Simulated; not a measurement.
The following input was run with an electronic-structure code.

```yaml
crystal:
  lattice:
    - [2.9083, 0.0, 0.0]
    - [0.0, 2.9083, 0.0]
    - [0.0, 0.0, 2.9083]
  atoms:
    - { symbol: Zn, position: [0.5, 0.5, 0.5] }
    - { symbol: Ni, position: [0.0, 0.0, 0.0], spin: 2.0 }
basis:
  ecutwfc: 420
kpoints:
  mp_grid: { grid: [6, 6, 6] }
hamiltonian:
  xc: pbe
scf:
  occupations: { method: gaussian, width: 0.1 }
  lower_state_search: "off"
output:
  forces: true
  stress: true
  eigenvalues: true
  populations: true
magnetization:
  spin_polarized: true
```

Launched with
```bash
dft run input.yaml --threads 1 --pin off --max-ram 2560MiB --backend cpu --events-out ev --progress --plain --runs-dir out
```

Computed with DFT PBE, scalar-relativistic, plane waves, PAW.

From the run's log, abridged:

```
Pseudopotentials: kind: paw
Pseudopotential: Zn, paw, valence charge 12, recommended cutoff 420 eV (normal)
Pseudopotential: Ni, paw, valence charge 18, recommended cutoff 420 eV (normal)
Functional definition: PBE
Crystal: 2 atoms, lattice volume = 24.599 Å³
Basis set: ecut = 420 eV, 461 PW (Γ), exchange–correlation on 40×40×40 points (8 copies of the dense FFT grid, shifted against one another)
Bands: 20, of which v1, the nominal top of the filled ones, is band 15 counted from 1 (14 counted from 0)
Symmetry: 48 space group operations
Space group: Pm-3m (ITA 221), of the structure as read, at distance tolerance 2.9e-5 Å
Magnetic group: BNS 221.92 (UNI 1594), of the structure as read, at distance tolerance 2.9e-5 Å
k-points: 20 of 216
Initial density: superposition of atomic densities (chi_scale 0.1, normalization cell)
Starting moments: Σ|m| = 2 μB on 1 of 2 sites
Initial wavefunctions: pseudopotential atomic-orbital guess
Functional: x = pbe(κ = 0.804, μ = 0.21951497), c = pbe(β = 0.06672455)
SCF iter   1: F=—  HF=-9160.059350 eV  |F-HF|=—  |Δ(HF+E_count)|=         —  Δρ=2.39e-1 (↑7.31e-2 ↓2.39e-1) dr2=9.04e0  dr2_m=4.64e0  M=0.379 μB ∫|m|=0.464 μB  β_m=0.30  ethr=3.10e-3  ⟨swp⟩=5.4  Hψ=3366  notcnv=0
SCF iter   2: F=—  HF=-9159.055189 eV  |F-HF|=—  |Δ(HF+E_count)|=    1.00e0  Δρ=1.38e-1 (↑1.38e-1 ↓1.00e-1) dr2=4.30e-1  dr2_m=3.11e0  M=0.545 μB ∫|m|=0.811 μB  β_m=0.30  ethr=3.10e-3  ⟨swp⟩=3.0  Hψ=1981  notcnv=0  defer=36
Mixer restart at iter 2: flushing history
spin-set hold released at iteration 2 (the charge has settled, or the pull on large starting moments outlasts its swing): the magnetisation degrees of freedom join the quasi-Newton model from the next iteration; the mixer history was flushed
SCF iter   3: F=—  HF=-9159.051646 eV  |F-HF|=—  |Δ(HF+E_count)|=   3.54e-3  Δρ=1.20e-1 (↑8.08e-2 ↓1.20e-1) dr2=5.83e-1  dr2_m=2.24e0  M=0.392 μB ∫|m|=0.633 μB  β_m=0.65  ethr=1.43e-3  ⟨swp⟩=2.6  Hψ=1606  notcnv=0  defer=30
SCF iter   4: F=—  HF=-9160.182370 eV  |F-HF|=—  |Δ(HF+E_count)|=    1.13e0  Δρ=1.39e-1 (↑1.39e-1 ↓8.46e-2) dr2=8.48e0  dr2_m=1.88e-1  M=0.476 μB ∫|m|=0.671 μB  β_m=0.40  ethr=1.43e-3  ⟨swp⟩=3.8  Hψ=1825  notcnv=0  defer=31  recentre
SCF iter   5: F=—  HF=-9159.203038 eV  |F-HF|=—  |Δ(HF+E_count)|=   9.79e-1  Δρ=2.71e-2 (↑2.71e-2 ↓2.54e-2) dr2=4.28e-2  dr2_m=1.44e-1  M=0.359 μB ∫|m|=0.444 μB  β_m=0.48  ethr=1.43e-3  ⟨swp⟩=3.0  Hψ=1991  notcnv=0  defer=33
SCF iter   6: F=—  HF=-9159.216845 eV  |F-HF|=—  |Δ(HF+E_count)|=   1.38e-2  Δρ=1.23e-2 (↑1.23e-2 ↓8.32e-3) dr2=2.66e-2  dr2_m=1.78e-2  M=0.222 μB ∫|m|=0.297 μB  β_m=0.46  ethr=1.43e-4  ⟨swp⟩=2.1  Hψ=1705  notcnv=0  defer=31
SCF iter   7: F=—  HF=-9159.213202 eV  |F-HF|=—  |Δ(HF+E_count)|=   3.64e-3  Δρ=6.43e-3 (↑4.14e-3 ↓6.43e-3) dr2=1.04e-3  dr2_m=6.25e-3  M=0.182 μB ∫|m|=0.233 μB  β_m=0.73  ethr=8.88e-5  ⟨swp⟩=2.0  Hψ=1384  notcnv=0  defer=31
SCF iter   8: F=—  HF=-9159.215320 eV  |F-HF|=—  |Δ(HF+E_count)|=   2.12e-3  Δρ=2.77e-3 (↑8.64e-4 ↓2.77e-3) dr2=1.68e-3  dr2_m=3.75e-4  M=0.145 μB ∫|m|=0.171 μB  β_m=0.87  ethr=3.46e-6  ⟨swp⟩=2.3  Hψ=1433  notcnv=0  defer=31
SCF iter   9: F=—  HF=-9159.215644 eV  |F-HF|=—  |Δ(HF+E_count)|=   3.24e-4  Δρ=8.72e-4 (↑8.72e-4 ↓3.58e-4) dr2=5.05e-5  dr2_m=8.25e-5  M=0.135 μB ∫|m|=0.150 μB  β_m=0.90  ethr=3.46e-6  ⟨swp⟩=2.4  Hψ=1102  notcnv=0  defer=31
SCF iter  10: F=—  HF=-9159.215685 eV  |F-HF|=—  |Δ(HF+E_count)|=   4.09e-5  Δρ=2.66e-4 (↑2.66e-4 ↓2.56e-4) dr2=6.18e-7  dr2_m=1.50e-5  M=0.127 μB ∫|m|=0.140 μB  β_m=0.95  ethr=1.68e-7  ⟨swp⟩=2.0  Hψ=950  notcnv=0  defer=31
SCF iter  11: F=—  HF=-9159.215702 eV  |F-HF|=—  |Δ(HF+E_count)|=   1.74e-5  Δρ=7.38e-5 (↑7.38e-5 ↓6.20e-5) dr2=1.29e-7  dr2_m=9.66e-7  M=0.120 μB ∫|m|=0.131 μB  β_m=0.98  ethr=2.06e-9  ⟨swp⟩=2.9  Hψ=1465  notcnv=0  defer=31
SCF iter  12: F=—  HF=-9159.215703 eV  |F-HF|=—  |Δ(HF+E_count)|=   1.23e-6  Δρ=5.82e-5 (↑4.43e-5 ↓5.82e-5) dr2=1.79e-6  dr2_m=1.52e-8  M=0.118 μB ∫|m|=0.128 μB  β_m=0.98  ethr=3.33e-10  ⟨swp⟩=8.5  Hψ=4017  notcnv=0
SCF iter  13: F=-9159.215703 eV  HF=-9159.215703 eV  |F-HF|=7.74e-8  |Δ(HF+E_count)|=   2.06e-7  Δρ=1.64e-5 (↑1.64e-5 ↓7.87e-6) dr2=7.69e-8  dr2_m=7.93e-9  M=0.118 μB ∫|m|=0.128 μB  β_m=0.87  ethr=3.33e-10  ⟨swp⟩=3.4  Hψ=3393  notcnv=0
SCF iter  14: F=-9159.215703 eV  HF=-9159.215703 eV  |F-HF|=2.91e-11  |Δ(HF+E_count)|=   1.76e-9  Δρ=7.32e-7 (↑5.72e-7 ↓7.32e-7) dr2=6.08e-11  dr2_m=7.97e-11  M=0.117 μB ∫|m|=0.128 μB  ethr=2.56e-10  ⟨swp⟩=2.7  Hψ=2595  notcnv=0
SCF 1 converged in 14 iterations: F = -9159.215703 eV  dr2 = 6.08e-11
SCF converged after 14 iterations
Magnetization: 0.1174 μB (15.0587 up, 14.9413 down)
Absolute magnetization: 0.1279 μB (∫|ρ↑−ρ↓|, with the PAW one-centre terms)
Spin contamination: 0.0024 ħ² per cell (⟨S²⟩ above its minimum at these occupations)
Per-site moments (μB) at R_I (Å): [(-0.00156943, 1.03894794), (0.12194607, 1.03894794)]
Free energy (F): -9159.215703 eV
Harris-Foulkes:  -9159.215703 eV  (|F-HF|=2.91e-11)
Internal energy: -9159.207012 eV  (E = F + TS)
E sigma→0 (E₀):  -9159.211358 eV
Entropy (-TS):   -0.008691 eV (-4.346 meV/atom)
Fermi energy:    14.613372 eV
--- Per-component energies (eV) ---
  E_band       = -243.055177
  E_kinetic    = 415.764316
  E_local      = -5176.434745  (includes V_loc(G=0)·N_el)
  E_nonlocal   = 1250.909133
  E_hartree    = 2177.166543
  E_xc         = -222.671669
  E_vxc        = -162.196005  (∫ρ·V_xc dr)
  E_paw        = -3459.044189  (= ΣΔE_a)
  E_vpaw       = -925.430403  (= ΣTr[D̂ρ^β])
  E_aug_tail   = 0.000082  (compensation charges beyond the density's cutoff)
  E_ewald      = -4144.896483
  E_smearing   = -0.008691  (= −TS)
--- Forces (eV/Å), atoms counted from 1 ---
  atom   1  Zn     0.00000000     0.00000000     0.00000000
  atom   2  Ni     0.00000000     0.00000000     0.00000000
--- Stress (GPa, compression-positive) ---
       -2.357914       0.000000       0.000000
        0.000000      -2.357914       0.000000
        0.000000       0.000000      -2.357914
  P = ⅓ Tr σ = -2.3579 GPa (-23.579 kbar)
--- Band table (eV; the first three rows and the last of 40) ---
  k-point 0 ↑: bands = ["-88.2448", "-48.6488", "-48.6488", "-48.6488", "4.7429", "7.2185", "7.2185", "7.9728", "7.9728", "7.9728", "12.5159", "12.5159", "13.7615", "13.7615", "13.7615", "21.7789", "21.7789", "21.7789", "27.1039", "27.1039"]
  k-point 1 ↑: bands = ["-88.2445", "-48.6538", "-48.6484", "-48.6484", "5.2545", "7.2759", "7.3330", "7.9274", "7.9274", "7.9932", "12.4901", "12.5224", "13.5493", "13.5493", "13.7427", "18.6958", "22.6033", "22.6033", "27.3236", "28.1903"]
  k-point 2 ↑: bands = ["-88.2439", "-48.6638", "-48.6477", "-48.6477", "6.5785", "7.3940", "7.7442", "7.8378", "7.8378", "8.0345", "11.9626", "12.4358", "13.1821", "13.1821", "13.7046", "15.3150", "24.7819", "24.7819", "28.0016", "28.9929"]
  k-point 19 ↓: bands = ["-88.0973", "-48.5247", "-48.5247", "-48.5247", "7.3545", "7.3545", "7.3545", "8.2886", "8.2886", "11.6124", "11.6124", "11.6124", "14.2314", "14.2314", "19.2574", "19.9841", "19.9841", "19.9841", "20.5361", "20.5361"]
--- Löwdin populations: 2 sites ---
  site symbol q [e]    m [muB]
     0     Zn     11.1977     0.0005
     1     Ni     18.1342     0.1230
  spilling = 0.022271 (of n_electrons = 30.000000)
```

The run converged.

Time: 2.7 s on 1 thread of Arm Neoverse V1 (shared host), peak memory 0.28 GiB.

The k mesh is coarse.